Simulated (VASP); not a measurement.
# TaS2 in VASP: a series of runs

The runs below take TaS2 through single point, with PBE+D3(BJ).

All numbers are computed with VASP 6.6.1; they aren't measurements. Logs are shortened: lines on timing, memory, paths and dates and some standing lists are left out, and cuts for length are marked.

## 1. The structure

The cell holds a slab with vacuum, 3 atoms: a = 3.312 Å, b = 3.312 Å, c = 32.266 Å, α = 90.00°, β = 90.00°, γ = 120.00°.

## 2. Single point, PBE+D3(BJ)

Contents of INCAR:

```
SYSTEM = TaS2
ALGO     = Fast           ! electronic algorithm
DIPOL    = 0.5 0.5 0.500
EDIFF    = 1E-6           ! SCF threshold, eV
ENCUT    = 520            ! plane-wave cutoff, eV
GGA      = PE             ! functional
IDIPOL   = 3            
ISIF     = 2              ! what is computed and relaxed
ISMEAR   = 0              ! smearing method
IVDW     = 12             ! dispersion correction
LASPH    = .True.         ! aspherical terms in the spheres
LCHARG   = .True.         ! write CHGCAR
LDIPOL   = .True.       
LELF     = .True.         ! ELF
LREAL    = .False.        ! projectors in reciprocal space
LVACPOTAV= .True.       
LVHAR    = .True.       
LWAVE    = .False.        ! write WAVECAR
NBANDS   = 18             ! bands
NELM     = 100            ! most SCF steps
PREC     = Accurate       ! precision mode
SIGMA    = 0.1            ! smearing width, eV
```

Contents of KPOINTS:

```
k-points
0
Gamma
  15 15 1
  0 0 0
```

Contents of POSCAR:

```
TaS2
1.0
    3.3121429019      0.0000000000      0.0000000000
   -1.6560714509      2.8683998940      0.0000000000
    0.0000000000      0.0000000000     32.2662356213
S Ta
2 1
Direct
    0.0000000000      0.0000000000      0.4514209837
    0.0000000000      0.0000000000      0.5485199227
    0.6666666667      0.3333333333      0.4999703084
```

Potentials or basis: VASP PAW PBE potentials, release 64 (S, Ta_pv).

Started as:

```
$ cat potpaw_PBE.64/S/POTCAR potpaw_PBE.64/Ta_pv/POTCAR > POTCAR
$ mpirun -np 1 vasp_std > vasp.out
```

OUTCAR:

```text
SYSTEM = TaS2
   EDIFF = 1E-6
   ENCUT = 520
   GGA = PE
   ISIF = 2
   ISMEAR = 0
   IVDW = 12
   LASPH = .True.
   LREAL = .False.
   NELM = 100
   PREC = Accurate
 IVDW          = 12

 ion  position               nearest neighbor table
   1  0.000  0.000  0.451-   3 2.47   3 2.47   3 2.47
   2  0.000  0.000  0.549-   3 2.47   3 2.47   3 2.47
   3  0.667  0.333  0.500-   1 2.47   1 2.47   1 2.47   2 2.47   2 2.47   2 2.47

  LATTYP: Found a hexagonal cell.
 ALAT       =     3.3121429019
 C/A-ratio  =     9.7418005735

  Lattice vectors:

 A1 = (   3.3121429019,   0.0000000000,   0.0000000000)
 A2 = (  -1.6560714509,   2.8683998940,   0.0000000000)
 A3 = (   0.0000000000,   0.0000000000,  32.2662356213)

Analysis of symmetry for initial positions (statically):
=====================================================================
 Subroutine PRICEL returns:
 Original cell was already a primitive cell.

 Routine SETGRP: Setting up the symmetry group for a
 hexagonal supercell.

 Subroutine GETGRP returns: Found 12 space group operations
 (whereof  6 operations were pure point group operations)
 out of a pool of 24 trial point group operations.

The static configuration has the point symmetry C_3v.
 The point group associated with its full space group is D_3h.

Analysis of symmetry for dynamics (positions and initial velocities):
=====================================================================
 Subroutine PRICEL returns:
 Original cell was already a primitive cell.

 Routine SETGRP: Setting up the symmetry group for a
 hexagonal supercell.

 Subroutine GETGRP returns: Found 12 space group operations
 (whereof  6 operations were pure point group operations)
 out of a pool of 24 trial point group operations.

The dynamic configuration has the point symmetry C_3v.
 The point group associated with its full space group is D_3h.

 Subroutine INISYM returns: Found 12 space group operations
 (whereof  6 operations are pure point group operations),
 and found     1 'primitive' translations

----------------------------------------------------------------------------------------

                                     Primitive cell

  volume of cell :     306.5470

  direct lattice vectors                    reciprocal lattice vectors
     3.312142902  0.000000000  0.000000000     0.301919340  0.174313212  0.000000000
    -1.656071451  2.868399894  0.000000000     0.000000000  0.348626425  0.000000000
     0.000000000  0.000000000 32.266235621     0.000000000  0.000000000  0.030992150

  length of vectors
     3.312142902  3.312142902 32.266235621     0.348626425  0.348626425  0.030992150

  position of ions in fractional coordinates (direct lattice)
     0.000000000  0.000000000  0.451420984
     0.000000000  0.000000000  0.548519923
     0.666666667  0.333333333  0.499970308

  ion indices of the primitive-cell ions
   primitive index   ion index
                 1           1
                 2           2
                 3           3

----------------------------------------------------------------------------------------

 KPOINTS: k-points

Automatic generation of k-mesh.
 Grid dimensions read from file:
 generate k-points for:   15   15    1

 Generating k-lattice:

  Cartesian coordinates                     Fractional coordinates (reciprocal lattice)
     0.020127956  0.011620881  0.000000000     0.066666667  0.000000000  0.000000000
     0.000000000  0.023241762  0.000000000     0.000000000  0.066666667  0.000000000
     0.000000000  0.000000000  0.030992150     0.000000000  0.000000000  1.000000000

  Length of vectors
     0.023241762  0.023241762  0.030992150

  Shift w.r.t. Gamma in fractional coordinates (k-lattice)
     0.000000000  0.000000000  0.000000000

 Subroutine IBZKPT returns following result:
 ===========================================

 Found     27 irreducible k-points:

 Following reciprocal coordinates:
            Coordinates               Weight
  0.000000  0.000000  0.000000      1.000000
  0.066667  0.000000  0.000000      6.000000
  0.133333  0.000000  0.000000      6.000000
  0.200000  0.000000  0.000000      6.000000
  0.266667  0.000000  0.000000      6.000000
  0.333333 -0.000000  0.000000      6.000000
[... 16 lines left out ...]
  0.333333  0.200000  0.000000     12.000000
  0.400000  0.200000  0.000000      6.000000
 [... further k-points ...]
   k-points           NKPTS =     27   k-points in BZ     NKDIM =     27   number of bands    NBANDS=     18
   number of dos      NEDOS =    301   number of ions     NIONS =      3
   total plane-waves  NPLWV = 188160
   dimension x,y,z NGX =    28 NGY =   28 NGZ =  240
   dimension x,y,z NGXF=    56 NGYF=   56 NGZF=  480
   ions per type =               2   1
   NGX,Y,Z   is equivalent  to a cutoff of  14.05, 14.05, 12.37 a.u.
   NGXF,Y,Z  is equivalent  to a cutoff of  28.11, 28.11, 24.73 a.u.
 SYSTEM =  TaS2
   PREC   = accura    normal or accurate (medium, high low for compatibility)
   ISTART =      0    job   : 0-new  1-cont  2-samecut
   ICHARG =      2    charge: 1-file 2-atom 10-const
   ISPIN  =      1    spin polarized calculation?
   LNONCOLLINEAR =      F non collinear calculations
   LSORBIT =      F    spin-orbit coupling
   LASPH  =      T    aspherical Exc in radial PAW
   ENCUT  =  520.0 eV  38.22 Ry    6.18 a.u.   6.16  6.16 59.99*2*pi/ulx,y,z
   NELM   =    100;   NELMIN=  2; NELMDL= -5     # of ELM steps
   EDIFF  = 0.1E-05   stopping-criterion for ELM
   LREAL  =      F    real-space projection
   EDIFFG = 0.1E-04   stopping-criterion for IOM
   NSW    =      0    number of steps for IOM
   IBRION =     -1    ionic relax: 0-MD 1-quasi-New 2-CG
   NFREE  =      0    steps in history (QN), initial steepest desc. (CG)
   ISIF   =      2    stress and relaxation
   ISYM   =      2    0-nonsym 1-usesym 2-fastsym
   POTIM  = 0.5000    time-step for ionic-motion
   TEBEG  =    0.0;   TEEND  =   0.0 temperature during run
   PSTRESS=    0.0 pullay stress
   NELECT =      23.0000    total number of electrons
   NUPDOWN=      -1.0000    fix difference up-down
   EMIN   =  10.00;   EMAX   =-10.00  energy-range for DOS
   EFERMI =   0.00;   METHOD = LEGACY
   ISMEAR =     0;   SIGMA  =   0.10  broadening in eV -4-tet -1-fermi 0-gaus
   EFERMI_NEDOS =   21; number of points for ismear=-14 and -15
   IALGO  =     68    algorithm
   IMIX   =      4    mixing-type and parameters
     AMIX     =   0.40;   BMIX     =  1.00
     AMIX_MAG =   1.60;   BMIX_MAG =  1.00
  volume/ion in A,a.u.               =     102.18       689.56
  Fermi-wavevector in a.u.,A,eV,Ry     =   0.690481  1.304820  6.486769  0.476764
  Thomas-Fermi vector in A             =   1.771862
   LORBIT       =      0    0 simple, 1 ext, 2 COOP (PROOUT), +10 PAW based schemes
   GGA     = PE    functional components
   LHFCALC =     F    Hartree Fock is set to
   AEXX    =    0.0000 exact exchange contribution
   IVDW    =    12    specifies the selected vdW correction
   LEPSILON=     F    determine dielectric tensor
   LRPA    =     F    only Hartree local field effects (RPA)
 non-spin polarized calculation
 RMM-DIIS sequential band-by-band and
 Gauss-broadening in eV      SIGMA  =   0.10
  energy-cutoff  :      520.00
  volume of cell :      306.55
 maximum number of plane-waves:      8304
 NGX is ok and might be reduce to    28
   NGX = 13   NGY = 13   NGZ =119

 dipolmoment           0.000000      0.000000      0.000000 electrons x Angstroem

 number of electron      23.0000001 magnetization

 dipolmoment           0.000000      0.000000     -0.000063 electrons x Angstroem

 Free energy of the ion-electron system (eV)
  ---------------------------------------------------
  ext. energy  EPLUGINS =         0.00000000
  ---------------------------------------------------
  free energy    TOTEN  =       -23.21512149 eV

  energy without entropy =      -23.20382123  energy(sigma->0) =      -23.20947136

 E-fermi :  -3.8902     XC(G=0):  -2.3101

 val. band max:       -3.8948522323   @ k =   0.2667   0.2000   0.0000
 cond. band min:      -3.8257504068   @ k =   0.4000   0.1333   0.0000
 fundamental gap:      0.0691018254
 Fermi energy:        -3.8902445166

 k-point     1 :       0.0000    0.0000    0.0000
  band No.  band energies     occupation
      1     -38.3980      2.00000
      2     -38.2712      2.00000
      3     -38.2712      2.00000
      4     -17.9489      2.00000
      5     -16.3862      2.00000
      6      -9.5185      2.00000
[... 10 lines left out ...]
     17       0.8403      0.00000
     18       1.7128      0.00000

 k-point     2 :       0.0667    0.0000    0.0000
  band No.  band energies     occupation
      1     -38.3953      2.00000
      2     -38.2853      2.00000
      3     -38.2745      2.00000
      4     -17.8845      2.00000
      5     -16.3666      2.00000
      6      -9.4399      2.00000
[... 10 lines left out ...]
     17       1.1338      0.00000
     18       1.7787      0.00000

 k-point     3 :       0.1333    0.0000    0.0000
  band No.  band energies     occupation
      1     -38.3878      2.00000
      2     -38.3250      2.00000
      3     -38.2836      2.00000
      4     -17.6985      2.00000
      5     -16.3101      2.00000
      6      -9.2172      2.00000
[... 10 lines left out ...]
     17       1.7346      0.00000
     18       2.0251      0.00000

 k-point     4 :       0.2000    0.0000    0.0000
  band No.  band energies     occupation
      1     -38.3829      2.00000
      2     -38.3768      2.00000
      3     -38.2969      2.00000
      4     -17.4120      2.00000
      5     -16.2232      2.00000
      6      -8.9033      2.00000
[... 375 lines left out ...]
      4     -16.3127      2.00000
      5     -15.8830      2.00000
      6      -8.9478      2.00000
[... 10 lines left out ...]
     17       3.2844      0.00000
     18       4.2114      0.00000

 k-point    23 :       0.3333    0.2000    0.0000
  band No.  band energies     occupation
      1     -38.5453      2.00000
      2     -38.4059      2.00000
      3     -38.3340      2.00000
      4     -16.0998      2.00000
      5     -15.8158      2.00000
      6      -9.0785      2.00000
[... 10 lines left out ...]
     17       2.7277      0.00000
     18       4.4538      0.00000

 k-point    24 :       0.4000    0.2000    0.0000
  band No.  band energies     occupation
      1     -38.5516      2.00000
      2     -38.4131      2.00000
      3     -38.3318      2.00000
      4     -16.0215      2.00000
      5     -15.7911      2.00000
      6      -9.1209      2.00000
[... 10 lines left out ...]
     17       2.4110      0.00000
     18       4.5761      0.00000

 [... further k-points ...]

------------------------ aborting loop because EDIFF is reached ----------------------------------------

 vacuum level on the upper side and lower side of the slab       (xc-potential included)        -0.111        -0.111

 Edisp (eV)   -0.86515

 E8    (eV) :    -0.3946

  FORCE on cell =-STRESS in cart. coord.  units (eV):
  Direction    XX          YY          ZZ          XY          YZ          ZX
  --------------------------------------------------------------------------------------
  -------------------------------------------------------------------------------------
  Total      -0.00775    -0.00775    -0.00200    -0.00000     0.00000     0.00000
  in kB      -0.04052    -0.04052    -0.01046    -0.00000     0.00000     0.00000
  external pressure =       -0.03 kB  Pullay stress =        0.00 kB

 VOLUME and BASIS-vectors are now :
 -----------------------------------------------------------------------------
  energy-cutoff  :      520.00
  volume of cell :      306.55
      direct lattice vectors                 reciprocal lattice vectors
     3.312142902  0.000000000  0.000000000     0.301919340  0.174313212  0.000000000
    -1.656071451  2.868399894  0.000000000     0.000000000  0.348626425  0.000000000
     0.000000000  0.000000000 32.266235621     0.000000000  0.000000000  0.030992150

 POSITION                                       TOTAL-FORCE (eV/Angst)
 -----------------------------------------------------------------------------------
      0.00000      0.00000     14.56566         0.000000      0.000000     -0.006695
      0.00000      0.00000     17.69867        -0.000000     -0.000000      0.006695
      1.65607      0.95613     16.13216        -0.000000      0.000000     -0.000000
 -----------------------------------------------------------------------------------
    total drift:                               -0.000000      0.000000     -0.008870

  FREE ENERGIE OF THE ION-ELECTRON SYSTEM (eV)
  ---------------------------------------------------
  free  energy   TOTEN  =       -24.0802683336 eV

  energy  without entropy=      -24.0689680794  energy(sigma->0) =      -24.07461821

 vacuum level on the upper side and lower side of the slab         2.000         2.001
```

It took 4 min on 1 thread of Intel Xeon Platinum 8559C (Emerald Rapids), shared host; peak memory 0.54 GiB.

What came out:

```
Free energy                     : -24.0803 eV
Largest force                   : 0.007 eV/Å
Band gap on the k mesh          : none (metal or under the smearing width)
Dispersion energy per atom      : -0.288 eV
Work function of the upper face : 5.89 eV
Work function of the lower face : 5.89 eV
```

Forces on the atoms (eV/Å):
```
S    0.000  0.000 -0.007
S    0.000  0.000  0.007
Ta   0.000  0.000  0.000
```

Levels at points of the mesh, in eV from the Fermi level:
| k point | band 8 | band 9 | band 10 | band 11 | band 12 | band 13 | band 14 | band 15 |
| --- | --- | --- | --- | --- | --- | --- | --- | --- |
| (0.00, 0.00, 0.00) | -2.39 | -1.59 | -1.25 | -1.25 | 0.98 | 3.32 | 3.32 | 3.39 |

## 3. Single point, PBE+D3(BJ)

This run uses another cell than the first one, of 101.48 Å³/atom, 0.993 times its volume.

Contents of INCAR:

```
SYSTEM = TaS2
PREC = Accurate ; ENCUT = 520
EDIFF = 1E-6 ; ISMEAR = 0
SIGMA = 0.1 ; LREAL = .False.
LASPH = .True. ; NELM = 100
ALGO = Fast ; ISIF = 2
LWAVE = .False. ; LCHARG = .False.
LDIPOL = .True. ; IDIPOL = 3
DIPOL = 0.5 0.5 0.500 ; GGA = PE
IVDW = 12 ; NBANDS = 18
```

Contents of KPOINTS:

```
regular mesh
0
Gamma
  15 15 1
  0 0 0
```

Contents of POSCAR:

```
TaS2
1.0
    3.3008052940      0.0000000000      0.0000000000
   -1.6504026470      2.8585812375      0.0000000000
    0.0000000000      0.0000000000     32.2662356213
S Ta
2 1
Direct
    0.0000000000      0.0000000000      0.4514489721
    0.0000000000      0.0000000000      0.5485510279
    0.6666666667      0.3333333333      0.4999112148
```

Potentials or basis: VASP PAW PBE potentials, release 64 (S, Ta_pv).

Started as:

```
$ cat potpaw_PBE.64/S/POTCAR potpaw_PBE.64/Ta_pv/POTCAR > POTCAR
$ mpirun -np 1 vasp_std > vasp.out
```

Run time: 4 min. Hardware: 1 thread of Intel Xeon Platinum 8559C (Emerald Rapids), shared host; peak memory 0.53 GiB.

Results (log left out):

```
Free energy                : -24.0787 eV
Largest force              : 0.105 eV/Å
Band gap on the k mesh     : none (metal or under the smearing width)
Dispersion energy per atom : -0.291 eV
```

Forces in eV/Å, atoms in the order of the input:
```
S    0.000  0.000 -0.105
S    0.000  0.000  0.037
Ta   0.000  0.000  0.068
```

Levels at points of the mesh, in eV from the Fermi level:
```csv
k point,band 9,band 10,band 11,band 12,band 13,band 14
"(0.00, 0.00, 0.00)",-1.61,-1.23,-1.23,0.97,3.35,3.35
```
